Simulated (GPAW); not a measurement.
# MgSi (C2/m) in GPAW: single point with PBEsol

Aim: the single point of MgSi with PBEsol.

Program: GPAW 26.7.0. These are calculated values, not measurements. Logs are shortened: lines on timing, memory, paths and dates and some standing lists are left out, and cuts for length are marked. The log counts tension as positive stress, the text compression.

## Step 1: The structure

The structure is monoclinic, space group C2/m (No. 12). Conventional cell: a = 10.661 Å, b = 2.966 Å, c = 4.776 Å, α = 90.00°, β = 110.25°, γ = 90.00°. Si (site symmetry m) is surrounded by 2 Si at 2.58 Å and 5 Mg at 2.82 to 2.92 Å. Around Mg (site symmetry m) lie 7 Si at 2.82 to 2.99 Å and 3 Mg at 2.97 to 3.07 Å.

The cell comes from a database or a generator and needn't be the stable form of this composition.

## Step 2: Single point, PBEsol

run.py reads:

```python
from ase import Atoms
from ase.dft.bandgap import bandgap
from ase.io import write
from ase.units import GPa
from gpaw import GPAW, PW, setup_paths

setup_paths.insert(0, '.')

atoms = Atoms(['Si', 'Si', 'Mg', 'Mg'],
              cell=[[5.330401, -1.48281, 0.0],
                    [5.330401, 1.48281, 0.0],
                    [-1.652705, 0.0, 4.480628]],
              scaled_positions=[[0.347517, 0.347517, 0.158369],
                                [0.652483, 0.652483, 0.841631],
                                [0.105793, 0.105793, 0.314048],
                                [0.894207, 0.894207, 0.685952]],
              pbc=True)

calc = GPAW(mode=PW(600),
            xc='PBEsol',
            kpts={'size': (8, 8, 5), 'gamma': True},
            occupations={'name': 'fermi-dirac', 'width': 0.05},
            nbands=26,
            maxiter=120,
            txt='gpaw.txt')
atoms.calc = calc
energy = atoms.get_potential_energy()
forces = atoms.get_forces()
stress = atoms.get_stress()
calc.write('gs.gpw')
write('result.traj', atoms)
print(f'Energy: {energy:.6f} eV')
print('Forces (eV/A):')
print(forces.round(4))
print('Stress (GPa):', (stress / GPa).round(3))
print('Fermi level:', round(calc.get_fermi_level(), 4), 'eV')
print(f'Gap: {bandgap(calc)[0]:.4f} eV, direct: {bandgap(calc, direct=True)[0]:.4f} eV')
```

Potentials or basis: PAW data sets generated in the run's folder for this functional, pw.

On the command line:

```sh
gpaw-setup -f PBEsol Mg Si
OMP_NUM_THREADS=1 python run.py
```

gpaw.txt:

```text
__  _  _
 | _ |_)|_||  |
 |__||  | ||/\| - 26.7.0

Input parameters:
  mode=PW(ecut=600.0),
  kpts=MonkhorstPack(size=(8, 8, 5), gamma=True),
  maxiter=120,
  nbands=26,
  occupations=Occupations(name='fermi-dirac', width=0.05),
  xc=XC(name='PBEsol')

Diagonalizing LCAO Hamiltonian
Converting LCAO to pw mode

                   Si     Mg

       Mg     Si

Atoms  # Å, Bohr magnetons
|   | symbol |        x |         y |        z |    initial magnetic moments |
|---|--------|----------|-----------|----------|-----------------------------|
| 0 |     Si | 3.443073 |  0.000000 | 0.709593 | ( 0.0000,  0.0000,  0.0000) |
| 1 |     Si | 5.565024 | -0.000000 | 3.771035 | ( 0.0000,  0.0000,  0.0000) |
| 2 |     Mg | 0.608810 | -0.000000 | 1.407132 | ( 0.0000,  0.0000,  0.0000) |
| 3 |     Mg | 8.399287 |  0.000000 | 3.073496 | ( 0.0000,  0.0000,  0.0000) |

Unit cell  # Å
| periodic |         x |         y |        z |  lengths |     angles |
|----------|-----------|-----------|----------|----------|------------|
|      yes |  5.330401 | -1.482810 | 0.000000 | 5.532802 | 109.475553 |
|      yes |  5.330401 |  1.482810 | 0.000000 | 5.532802 | 109.475553 |
|      yes | -1.652705 |  0.000000 | 4.480628 | 4.775716 |  31.090988 |

Number of symmetries: 4
Symmetry operations  # r_c * U_cc + t_c -> r_c
|   | kind |            matrix            |
|---|------|------------------------------|
| 0 |  E   |  1, 0, 0,  0, 1, 0,  0, 0, 1 |
| 1 |  σ   |  0, 1, 0,  1, 0, 0,  0, 0, 1 |
| 2 |  C2  |  0,-1, 0, -1, 0, 0,  0, 0,-1 |
| 3 |  i   | -1, 0, 0,  0,-1, 0,  0, 0,-1 |

BZ-sampling:
  Number of BZ points: 320
  Number of IBZ points: 93

  Monkhorst-Pack size: [8, 8, 5]
  Monkhorst-Pack shift: [0.0625, 0.0625, 0.0]

K-points  # in reciprocal-cell coordinates
|     |                                coordinates |     weight |
|-----|--------------------------------------------|------------|
|   0 | (  0.00000000,   0.00000000,   0.00000000) | 0.00312500 |
|   1 | (  0.00000000,   0.00000000,   0.20000000) | 0.00625000 |
|   2 | (  0.00000000,   0.00000000,   0.40000000) | 0.00625000 |
|   3 | (  0.12500000,  -0.12500000,   0.00000000) | 0.00625000 |
|   4 | (  0.12500000,  -0.12500000,   0.20000000) | 0.01250000 |
|   5 | (  0.12500000,  -0.12500000,   0.40000000) | 0.01250000 |
|   6 | (  0.12500000,   0.00000000,  -0.40000000) | 0.01250000 |
|   7 | (  0.12500000,   0.00000000,  -0.20000000) | 0.01250000 |
|   8 | (  0.12500000,   0.00000000,   0.00000000) | 0.01250000 |
|   9 | (  0.12500000,   0.00000000,   0.20000000) | 0.01250000 |
| ... |                                            |            |
|  92 | (  0.50000000,   0.50000000,   0.40000000) | 0.00625000 |

Plane wave coefficients: 2386
Cutoff: 600.0 eV

Spin-components: 1 (collinear spins)
Bands:           26
Projectors:      20
Spin-degeneracy: 2
Datatype:        complex128

Parallelization:
  kpt:    1
  domain: 1
  band:   1

Density:
  Valence electrons: 28.0
  Components: 1
  Grid points: [32 32 27]
  Charge: 0.0  # |e|

Potential:
  Grid points: [32 32 27]

species:
  Si:
    name:    Silicon
    Z:       14.0
    valence: 4
    core:    10
    charge:  0.0  # [|e|]
    compensation charges:
      type: gauss
      rc: 0.33  # [Å]
      lmax: 2
    cutoffs:
      filter: 1.86  # [Å]
      core: 2.06  # [Å]
    projectors
    | kind |    occ | energy [eV] | rcut [Å] |
    |------|--------|-------------|----------|
    |   3s |  2.000 |     -10.768 |    1.058 |
    |   3p |  2.000 |      -4.057 |    1.058 |
    |    s |        |      16.444 |    1.058 |
    |    p |        |      23.155 |    1.058 |
    |    d |        |       0.000 |    1.058 |

    Using partial waves for Si as LCAO basis

  Mg:
    name:    Magnesium
    Z:       12.0
    valence: 10
    core:    2
    charge:  0.0  # [|e|]
    compensation charges:
      type: gauss
      rc: 0.33  # [Å]
      lmax: 2
    cutoffs:
      filter: 1.86  # [Å]
      core: 0.54  # [Å]
    projectors
    | kind |    occ | energy [eV] | rcut [Å] |
    |------|--------|-------------|----------|
    |   2s |  2.000 |     -79.588 |    1.090 |
    |   3s |  2.000 |      -4.679 |    1.090 |
    |   2p |  6.000 |     -46.550 |    1.085 |
    |   3p |  0.000 |      -1.306 |    1.085 |
    |    d |        |       0.000 |    1.037 |

    Using partial waves for Mg as LCAO basis

Reference energy: -26618.764083  # eV

eigensolver:
  PPCG
  Converge bands: occupied
  niter=2

density mixing:
  MSR1-Mixer
  Pratt-step length: 0.05
  Maximum mixing coefficient: 0.75
  Old densities: 10
  SVD Regularization: 0.005
  Good broyden scale: 1.0
  Trust region scale: 1.0
  Backstep threshold: 4.0
  History deletion threshold: 6.0
  Fourier metric: weight=20.0, sigma=0.015

occupation numbers:
  Fermi-Dirac:
    width: 0.0500  # eV

poisson solver:
  ecut: 4800.0  # eV

xc functional:
  name: PBEsol with 2 nearest neighbor stencil

convergence criteria:
- Maximum [total energy] change in last 3 cyles: 0.0005 eV / valence electron
- Maximum integral of absolute [dens]ity change: 0.0001 electrons / valence electron
- Maximum integral of absolute [eigenst]ate change: 4e-08 eV^2 / valence electron
maximum number of iterations: 120

SCF iterations
|iter     | |      energy | eigst |  dens |
|---------|-|-------------|-------|-------|
|iter:   1| |  -15.256358 | +0.22 |       |
|iter:   2| |  -15.214630 | -2.57 | -1.30 |
|iter:   3| |  -15.046375 | -2.06 | -1.33 |
|iter:   4| |  -15.044330 | -3.29 | -1.95 |
|iter:   5| |  -15.044132c| -4.29 | -2.51 |
|iter:   6| |  -15.044073c| -5.36 | -3.01 |
|iter:   7| |  -15.044077c| -6.78 | -3.63 |
|iter:   8| |  -15.044077c| -7.56c| -4.20c|

Converged in 8 steps
Energy contributions relative to reference atoms: (reference = -26618.764083)

Energy contributions:
  Kinetic:           7.297154
  Coulomb:          -2.156028
  Zero:             -0.110613
  External:          0.000000
  Xc:              -20.068271
  Entropy:          -0.012636
  Spinorbit:         0.000000
  ----------------------------
  Free energy:     -15.050395
  Extrapolated:    -15.044077

dipole moment: (-0.000012, 0.000000, -0.000006)  # |e|*Ang

Fermi level: 6.188
Eigenvalues  # (at kpt = [0.000, 0.000, 0.000])
| band index |      eig [eV] | occ [0-2] |
|------------|---------------|-----------|
|          0 |       -69.697 |     2.000 |
|        ... |               |           |
|          7 |       -36.658 |     2.000 |
|          8 |        -5.357 |     2.000 |
|          9 |        -0.519 |     2.000 |
|         10 |         1.018 |     2.000 |
|         11 |         2.833 |     2.000 |
|         12 |         3.300 |     2.000 |
[... 8 lines left out ...]
|         21 |        15.361 |     0.000 |
|         22 |        16.881 |     0.000 |
|        ... |               |           |
|         25 |        18.481 |     0.000 |

No gap
No difference between direct/indirect transitions

Forces  # eV/Ang
|        x |       y |        z |
|----------|---------|----------|
|  0.08432 | 0.00000 |  0.03122 |  # Si   0
| -0.08432 | 0.00000 | -0.03122 |  # Si   1
|  0.00202 | 0.00000 | -0.02041 |  # Mg   2
| -0.00202 | 0.00000 |  0.02041 |  # Mg   3

Stress tensor  # eV/Ang^3
|        x |        y |        z |
|----------|----------|----------|
| 0.005555 | 0.000000 | 0.000755 |
| 0.000000 | 0.014379 | 0.000000 |
| 0.000755 | 0.000000 | 0.000986 |

# Writing to gs.gpw (mode='')
```

It took 1.9 min on 1 thread of Arm Neoverse V1, shared host; peak memory 0.3 GiB.

What came out:

```
Free energy            : -15.0504 eV
Pressure               : -1.1 GPa
Largest force          : 0.090 eV/Å
Band gap on the k mesh : none (metal or under the smearing width)
```

Forces on the atoms (eV/Å):
```
Si   0.084  0.000  0.031
Si  -0.084  0.000 -0.031
Mg   0.002  0.000 -0.020
Mg  -0.002  0.000  0.020
```

Levels at points of the mesh, in eV from the Fermi level:
```tsv
k point	band 11	band 12	band 13	band 14	band 15	band 16	band 17	band 18
(0.00, 0.00, 0.00)	-5.17	-3.36	-2.89	-0.88	-0.50	3.51	5.67	5.76
(0.50, 0.00, 0.00)	-4.09	-3.74	-0.85	-0.18	0.55	0.62	0.92	2.00
(0.50, 0.50, 0.00)	-4.31	-3.10	-1.65	0.56	1.50	2.83	3.18	3.68
```

Caveat: the cutoff is short for stress and forces, so pressures can be off by a GPa or more; the program warned that so skewed a cell can give wrong results.
